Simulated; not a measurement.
# PtS (P4_2/mmc): notebook, part 3 of 3

The steps go on from the part before.

## 5. Relaxation of cell and atoms, PBEsol

The input, input.yaml:

```yaml
crystal:
  lattice:
    - [3.49446173, 0.0, 0.0]
    - [0.0, 3.49446173, 0.0]
    - [0.0, 0.0, 6.11629389]
  atoms:
    - { symbol: Pt, position: [0.0, 0.5, 0.0] }
    - { symbol: Pt, position: [0.5, 0.0, 0.5] }
    - { symbol: S, position: [0.0, 0.0, 0.25] }
    - { symbol: S, position: [0.0, 0.0, 0.75] }
hamiltonian:
  xc: pbesol
  pseudopotentials: { kind: paw }
kpoints:
  mp_grid: { grid: [8, 8, 5] }
scf:
  occupations: { method: fermi_dirac, width: 0.05 }
output:
  forces: true
  stress: true
  eigenvalues: true
relax:
  f_tol: 0.01
  max_steps: 40
  cell: { stress_tol: 0.05 }
```

Potentials or basis: built-in PAW.

The run is started by

```bash
$ dft run input.yaml --threads 2 --pin off --max-ram 5632MiB --backend cpu --events-out ev --progress --plain --runs-dir out
```

Standard output:

```text
Warning: RAYON_NUM_THREADS=2 ignored (pool sized by the plan → 2); use --threads N
Engine: dft, x86_64-unknown-linux-gnu
Pseudopotentials: kind: paw
Pseudopotential: Pt, paw, valence charge 18, recommended cutoff 420 eV (normal), Pt.paw
Pseudopotential: S, paw, valence charge 6, recommended cutoff 420 eV (normal), S.paw
Functional definition: PBEsol
  exchange = pbesol_x
  correlation = pbesol_c
Crystal: 4 atoms, lattice volume = 74.688 Å³
Basis set: ecut = 420 eV, 1449 PW (Γ), exchange–correlation on 48×48×90 points (8 copies of the dense FFT grid, shifted against one another)
Bands: 29, of which v1, the nominal top of the filled ones, is band 24 counted from 1 (23 counted from 0)
Symmetry: 16 space group operations
Space group: P42/mmc (ITA 131), of the structure as read, at distance tolerance 4.2e-5 Å
k-points: 45 of 320
Non-local potential: Pt, projectors of the file, l = 0: 3, l = 1: 2, l = 2: 2, l = 3: 1
Non-local potential: S, projectors of the file, l = 0: 2, l = 1: 2, l = 2: 2
PAW form: soft (Blöchl's): semilocal exchange-correlation on the pseudo side does not see the compensation charge
PAW frozen core: Pt, regenerated for the run's functional, and the local potential with it (the file was generated under x = pbe(κ = 0.804, μ = 0.2195149727645171), c = pbe(β = 0.06672455060314922))
PAW frozen core: S, regenerated for the run's functional, and the local potential with it (the file was generated under x = pbe(κ = 0.804, μ = 0.2195149727645171), c = pbe(β = 0.06672455060314922))
PAW one-centre angular grid: Pt, 590 points (default); XC on 64 Gauss nodes
PAW one-centre angular grid: S, 110 points (default); XC on 64 Gauss nodes
Initial density: superposition of atomic densities (neutral atoms: chi_scale 0, normalization atom), corrected by the library's trained network
Initial wavefunctions: pseudopotential atomic-orbital guess
Functional: x = pbesol(κ = 0.804, μ = 0.12345679012345678), c = pbesol(β = 0.046)
SCF iter   1: F=—  HF=-26539.261035 eV  |F-HF|=—  |Δ(HF+E_count)|=         —  Δρ=6.12e-3  dr2=3.15e-2  ethr=1.77e-3  ⟨swp⟩=5.8  Hψ=5552  notcnv=0
preconditioner: auto → none  [insulator: Δε(μ)=0.461 eV  Ē_g=8.763 eV  σ=0.050 eV  W_gap=0.97  n_scr=16 (ndim 8)  ℏωp=24.3 eV  f_vac=0.014  D(μ)=0.01/eV (n_scr^D=0)  ε∞_Penn≈8.7]
SCF iter   2: F=—  HF=-26539.253400 eV  |F-HF|=—  |Δ(HF+E_count)|=   7.64e-3  Δρ=2.32e-3  dr2=2.76e-3  ethr=6.55e-5  ⟨swp⟩=2.1  Hψ=2551  notcnv=0  defer=20
SCF iter   3: F=—  HF=-26539.253601 eV  |F-HF|=—  |Δ(HF+E_count)|=   2.01e-4  Δρ=1.32e-3  dr2=1.51e-3  ethr=5.76e-6  ⟨swp⟩=2.2  Hψ=2078  notcnv=0  defer=20
SCF iter   4: F=—  HF=-26539.253380 eV  |F-HF|=—  |Δ(HF+E_count)|=   2.21e-4  Δρ=5.41e-4  dr2=1.07e-4  ethr=3.14e-6  ⟨swp⟩=2.0  Hψ=1888  notcnv=0  defer=20
SCF iter   5: F=—  HF=-26539.253420 eV  |F-HF|=—  |Δ(HF+E_count)|=   3.99e-5  Δρ=9.19e-5  dr2=2.62e-6  ethr=2.23e-7  ⟨swp⟩=2.8  Hψ=2497  notcnv=0  defer=20
SCF iter   6: F=—  HF=-26539.253500 eV  |F-HF|=—  |Δ(HF+E_count)|=   8.01e-5  Δρ=1.23e-5  dr2=4.38e-8  ethr=2.08e-10  ⟨swp⟩=5.1  Hψ=5890  notcnv=0
SCF iter   7: F=-26539.253500 eV  HF=-26539.253500 eV  |F-HF|=8.04e-10  |Δ(HF+E_count)|=   1.03e-7  Δρ=1.13e-6  dr2=3.70e-10  ethr=9.12e-11  ⟨swp⟩=2.0  Hψ=4340  notcnv=0
SCF 1 converged in 7 iterations: F = -26539.253500 eV  dr2 = 3.70e-10
relax step   1: F+E_penalty+E_count = -26539.25350021 eV  Δ(F+E_penalty+E_count) = +0.000e0 eV  max|allowed force component| = 1.527e-16 eV/Å  Δτ_max = 0.0000 Å  P = -3.005 GPa  Ω = 74.688 Å³  (7 SCF iters, dr2 threshold 1.00e-7 eV, accepted)
Crystal: 4 atoms, lattice volume = 73.134 Å³
Basis set: ecut = 420 eV, 1409 PW (Γ), exchange–correlation on 48×48×90 points (8 copies of the dense FFT grid, shifted against one another)
Initial density: handed on by an earlier stage of this run
Initial wavefunctions: those handed on with the density
[... 36 lines left out ...]
iter 6 did not close the SCF: its close was put off for the readings that it lacked (scf_convergence_deferred on its scf_iter line)
SCF iter   6: F=-26539.267599 eV  HF=-26539.267599 eV  |F-HF|=1.46e-11  |Δ(HF+E_count)|=    0.00e0  Δρ=1.17e-8  dr2=4.61e-14  ethr=1.00e-12  ⟨swp⟩=1.0  Hψ=1305  notcnv=0
iter 7 did not close the SCF: its close was put off for the readings that it lacked (scf_convergence_deferred on its scf_iter line)
SCF iter   7: F=-26539.267599 eV  HF=-26539.267599 eV  |F-HF|=7.28e-12  |Δ(HF+E_count)|=  1.46e-11  Δρ=2.30e-9  dr2=4.17e-15  ethr=1.00e-12  ⟨swp⟩=1.0  Hψ=1305  notcnv=0
SCF iter   8: F=-26539.267599 eV  HF=-26539.267599 eV  |F-HF|=7.28e-12  |Δ(HF+E_count)|=  1.09e-11  Δρ=5.03e-10  dr2=1.95e-16  ethr=1.00e-12  ⟨swp⟩=1.9  Hψ=2857  notcnv=0
SCF 4 converged in 8 iterations: F = -26539.267599 eV  dr2 = 1.95e-16
relax step   4: F+E_penalty+E_count = -26539.26759866 eV  Δ(F+E_penalty+E_count) = +3.838e-4 eV  max|allowed force component| = 8.327e-17 eV/Å  Δτ_max = 0.0000 Å  P = -0.010 GPa  Ω = 73.282 Å³  stress off target by 1.58e-2 GPa  SCF on the basis re-selected at this cell (its energy is not comparable with the rows above)  (8 SCF iters)
basis re-selected at this cell: Δ(F+E_penalty+E_count) = +3.838e-4 eV, ΔP = +0.002 GPa vs the last step (what re-selecting the basis moved, of the pressure what is left beyond the Pulay correction that the steps carried, after the strain that the cell walked since its last selection, with what the two solves' SCF thresholds leave and, on support functions, any second-order correction that the steps lacked; it is no measure of the basis error at this ecutwfc). This SCF's stress stands 1.58e-2 GPa from its target on what of the cell is left free (relax.cell.stress_tol is 5.00e-2 GPa) and its largest allowed force component is 8.33e-17 eV/Å (relax.f_tol is 1.00e-2 eV/Å): within both
SCF converged after 8 iterations
Free energy (F): -26539.267599 eV
Harris-Foulkes:  -26539.267599 eV  (|F-HF|=7.28e-12)
Internal energy: -26539.267520 eV  (E = F + TS)
E sigma→0 (E₀):  -26539.267559 eV
Entropy (-TS):   -0.000079 eV (-0.020 meV/atom)
Fermi energy:    12.767303 eV
--- Per-component energies (eV) ---
  E_band       = -580.270189
  E_kinetic    = 1495.650747
  E_local      = -4823.350219  (includes V_loc(G=0)·N_el)
  E_nonlocal   = 461.999059
  E_hartree    = 1830.422611
  E_xc         = -714.147942
  E_vxc        = -781.249026  (∫ρ·V_xc dr)
  E_paw        = -19802.022223  (= ΣΔE_a)
  E_vpaw       = -594.166333  (= ΣTr[D̂ρ^β])
  E_aug_tail   = 0.000361  (compensation charges beyond the density's cutoff)
  E_ewald      = -4988.517774
  E_core_change = 0.697861  (= ΣΔE_core)
  E_smearing   = -0.000079  (= −TS)
  E_closure    = -0.000000  (closes the sum)
  Σ components = -26539.267599   (vs F -26539.267599, Δ=0.00e0)
--- Forces (eV/Å), atoms counted from 1 ---
  atom   1  Pt    -0.00000000     0.00000000     0.00000000
  atom   2  Pt    -0.00000000    -0.00000000    -0.00000000
  atom   3  S     -0.00000000     0.00000000     0.00000000
  atom   4  S      0.00000000     0.00000000    -0.00000000
  max |Σ_I F_I| component: 6.94e-18 eV/Å
--- Stress (GPa, compression-positive) ---
       -0.015835      -0.000000      -0.000000
       -0.000000      -0.015835      -0.000000
       -0.000000      -0.000000       0.001363
  P = ⅓ Tr σ = -0.0101 GPa (-0.101 kbar)
--- Band table (eV; the first three rows and the last of 45) ---
  k-point 0: bands = ["-85.7597", "-85.7595", "-40.2849", "-40.2849", "-40.1922", "-40.1814", "-39.4245", "-39.4245", "-3.0631", "-0.7909", "3.4641", "6.0755", "6.0755", "8.0720", "9.0317", "9.4725", "9.7109", "9.7109", "10.2492", "10.2492", "10.2781", "10.5333", "10.6007", "11.0458", "16.0129", "16.0129", "16.1994", "17.5797", "19.3826"]
  k-point 1: bands = ["-85.7597", "-85.7595", "-40.2849", "-40.2849", "-40.1912", "-40.1825", "-39.4245", "-39.4245", "-2.9180", "-1.1513", "4.0273", "6.0971", "6.0971", "7.7712", "9.1201", "9.2135", "9.2135", "9.3582", "10.3075", "10.4053", "10.5684", "10.7681", "10.9756", "10.9756", "15.3361", "15.3361", "16.7386", "17.8254", "19.2981"]
  k-point 2: bands = ["-85.7596", "-85.7596", "-40.2849", "-40.2849", "-40.1885", "-40.1852", "-39.4245", "-39.4245", "-2.4970", "-1.8559", "5.3015", "6.1342", "6.1342", "6.7271", "8.8311", "8.8311", "9.3047", "9.3341", "10.1977", "10.3291", "10.3857", "10.4853", "11.9378", "11.9378", "14.2240", "14.2240", "17.7840", "18.2812", "18.9969"]
  k-point 44: bands = ["-85.7590", "-85.7590", "-40.3076", "-40.3058", "-40.1830", "-40.1830", "-39.4378", "-39.4370", "-1.2118", "-1.1508", "5.8075", "5.8075", "6.5205", "6.7499", "6.8974", "6.8974", "9.3099", "9.7663", "10.0327", "10.0327", "11.2083", "11.2083", "12.2831", "12.2831", "13.7738", "14.7376", "15.0954", "16.3747", "18.4355"]
--- Relaxed structure (3 steps of the walk, 3 accepted, 1 SCFs on fresh bases) ---
  F+E_penalty+E_count = -26539.26759866 eV   max|allowed force component| = 8.327e-17 eV/Å   (the final SCF, on the basis selected at the relaxed cell)
  cell:  # Å, volume = 73.2818 Å³
    - [3.475548189355528, -1.598101896009879e-34, 0.0]
    - [-1.598101896009879e-34, 3.475548189355528, 0.0]
    - [0.0, 0.0, 6.066656080835739]
  atoms:
    - { symbol: Pt, position: [-1.9289822943218565e-34, 0.49999999999999994, 0.0] }
    - { symbol: Pt, position: [0.49999999999999994, -7.212154783457836e-36, 0.5] }
    - { symbol: S, position: [8.267066975665101e-35, -6.566290175983999e-36, 0.25] }
    - { symbol: S, position: [8.267066975665101e-35, -6.996866580966556e-36, 0.7499999999999999] }
```

Run time: 20 s. Hardware: 2 threads of Intel Xeon at 2.50GHz (Skylake/Cascade Lake), shared host; peak memory 0.42 GiB.

Results:

| Quantity | Value |
| --- | --- |
| Free energy | -26539.2676 eV |
| Relaxed volume | 18.32 Å³/atom |
| Relaxed cell | a = 3.476 Å, b = 3.476 Å, c = 6.067 Å, α = 90.00°, β = 90.00°, γ = 90.00° |
| Space group after relaxing (to 0.05 Å) | P4_2/mmc (No. 131) |
| Energy gained by relaxing | 3.5 meV/atom |
| Ionic steps | 4 |
| Pressure after relaxing | 0.0 GPa |
| Band gap on the k mesh | 0.52 eV, direct |

The path:
```tsv
step	energy change (eV)	largest force (eV/Å)	volume (Å³)
1	0.0000	0.0000	74.69
2	-0.0144	0.0000	73.13
3	-0.0145	0.0000	73.28
4	-0.0141	0.0000	73.28
```

Final structure:
```yaml
crystal:
  lattice:
    - [3.47555, 0.00000, 0.00000]
    - [0.00000, 3.47555, 0.00000]
    - [0.00000, 0.00000, 6.06666]
  atoms:
    - { symbol: Pt, position: [0.00000, 0.50000, 0.00000] }
    - { symbol: Pt, position: [0.50000, 0.00000, 0.50000] }
    - { symbol: S, position: [0.00000, 0.00000, 0.25000] }
    - { symbol: S, position: [0.00000, 0.00000, 0.75000] }
```

Caveat: odd divisions of the mesh miss points on the zone boundary, where band edges often lie, so the gap on the mesh can be too wide; the plane-wave basis is chosen anew once the cell has moved, so the energies of steps on either side of that aren't comparable; spin-orbit coupling is left out, which moves the levels of the heavy elements; the PAW data sets come from PBE, with cores solved anew for the run's functional, which leaves a small shift of forces and pressure.

## 6. Overview

| level | gap on the mesh (eV) | pressure (GPa) | relaxed volume (Å³/atom) |
| --- | --- | --- | --- |
| PBEsol+D3(BJ) | 0.59 | 0.0 | 17.83 |
| PBEsol+D4 | 0.57 | 0.0 | 18.02 |
| revPBE | 0.39 | 0.0 | 19.37 |
| PBEsol | 0.52 | 0.0 | 18.32 |

Alike in all rows: task relaxation of cell and atoms; potentials or basis built-in PAW; no spin polarisation; cell relaxed; k mesh 8 × 8 × 5; cutoff (eV) 420; smearing fermi-dirac 0.05 eV.

Caveats: odd divisions of the mesh miss points on the zone boundary, where band edges often lie, so the gap on the mesh can be too wide; the plane-wave basis is chosen anew once the cell has moved, so the energies of steps on either side of that aren't comparable; spin-orbit coupling is left out, which moves the levels of the heavy elements; the PAW data sets come from PBE, with cores solved anew for the run's functional, which leaves a small shift of forces and pressure.

Total energies depend on the potentials used, so only differences within one code and one set of settings carry meaning.
